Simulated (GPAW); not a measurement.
Write an ASE script for GPAW 26.7.0 that does the following.

```
Task                : G0W0 quasiparticle levels
Functional          : PBEsol
Potentials or basis : PAW data sets generated in the run's folder for this functional
Cutoff              : 400 eV
Basis               : pw
k mesh              : 4 × 4 × 2
Occupations         : fermi-dirac, width 0.001 eV
Spin                : no spin polarisation
Response ecut       : 100 eV
Frequency           : ppa
Extrapolate         : yes
Qp bands            : 2
Maxiter             : 150
Integrate gamma     : WS
Vertex              : none
All k               : no
Response bands      : 183
```

The system is GaP.

```
CELL_PARAMETERS angstrom
3.84172 0.00000 0.00000
-1.92086 3.32703 0.00000
0.00000 0.00000 6.33293
ATOMIC_POSITIONS crystal
Ga 0.33333 0.66667 0.00005
Ga 0.66667 0.33333 0.50005
P 0.33333 0.66667 0.37395
P 0.66667 0.33333 0.87395
```

Measurements of this composition are mostly on another form, of space group No. 216.

These files were run (other wordings do the same):

run.py

```python
import json
import numpy as np
from ase import Atoms
from ase.dft.bandgap import bandgap
from ase.io import write
from gpaw import GPAW, PW, setup_paths
from gpaw.response.g0w0 import G0W0

setup_paths.insert(0, '.')

atoms = Atoms(['Ga', 'Ga', 'P', 'P'],
              cell=[[3.8417188846, 0.0, 0.0],
                    [-1.9208594423, 3.3270261483, 0.0],
                    [0.0, 0.0, 6.33293273]],
              scaled_positions=[[0.3333333333, 0.6666666667, 0.00005449],
                                [0.6666666667, 0.3333333333, 0.50005449],
                                [0.3333333333, 0.6666666667, 0.37394551],
                                [0.6666666667, 0.3333333333, 0.87394551]],
              pbc=True)

calc = GPAW(mode=PW(400),
            xc='PBEsol',
            kpts={'size': (4, 4, 2), 'gamma': True},
            occupations={'name': 'fermi-dirac', 'width': 0.001},
            nbands=18,
            convergence={'density': 1e-06},
            maxiter=150,
            txt='gpaw.txt')
atoms.calc = calc
energy = atoms.get_potential_energy()
calc.write('gs.gpw')
write('result.traj', atoms)
print(f'Energy: {energy:.6f} eV')
print('Fermi level:', round(calc.get_fermi_level(), 4), 'eV')
print(f'Gap: {bandgap(calc)[0]:.4f} eV, direct: {bandgap(calc, direct=True)[0]:.4f} eV')

calc.diagonalize_full_hamiltonian(nbands=187)
calc.write('full.gpw', mode='all')

ibz = calc.get_ibz_k_points()
gap, vbm, cbm = bandgap(calc, output=None)
gap, direct, _ = bandgap(calc, direct=True, output=None)
gamma = int(np.abs(ibz).sum(1).argmin())
kpts = sorted({gamma, vbm[1], cbm[1], direct[1]})
gw = G0W0(calc='full.gpw',
          filename='gw',
          ecut=100,
          ecut_extrapolation=True,
          relbands=(-2, 2),
          kpts=kpts,
          integrate_gamma='WS',
          ppa=True)
gw.calculate()
results = {mode: {key: np.asarray(r[key]).tolist() for key in ['f', 'eps', 'vxc', 'exx', 'sigma', 'Z', 'qp', 'sigma_eskn']}
           for mode, r in gw.all_results.items()}
json.dump({'kpts': ibz[kpts].tolist(), 'results': results}, open('gw.json', 'w'))
for mode, r in results.items():
    f, qp = np.array(r['f']), np.array(r['qp'])
    print(mode, 'quasiparticle energies (eV):')
    print(qp.round(3))
    print(mode, 'gap:', round(qp[f < 0.5].min() - qp[f > 0.5].max(), 4), 'eV')
```

Potentials or basis: PAW data sets generated in the run's folder for this functional, pw.

The run is started by

```sh
$ gpaw-setup -x -f PBEsol Ga P
$ OMP_NUM_THREADS=1 python run.py
```

Results of the run:

The band gap on the k mesh, mean-field level is 1.30 eV, direct, the quasiparticle gap is 2.37 eV and the least direct quasiparticle gap is 2.37 eV.

Caveat: the k mesh is coarse (spacing up to 0.50 Å⁻¹), so the values aren't converged; the quasiparticle gap is taken among the few k points that were corrected; the long-wavelength limit can be off by a per cent or two.

It took 5.5 min on 1 thread of AMD EPYC 7571, with other jobs on the host, peak memory 0.36 GiB.
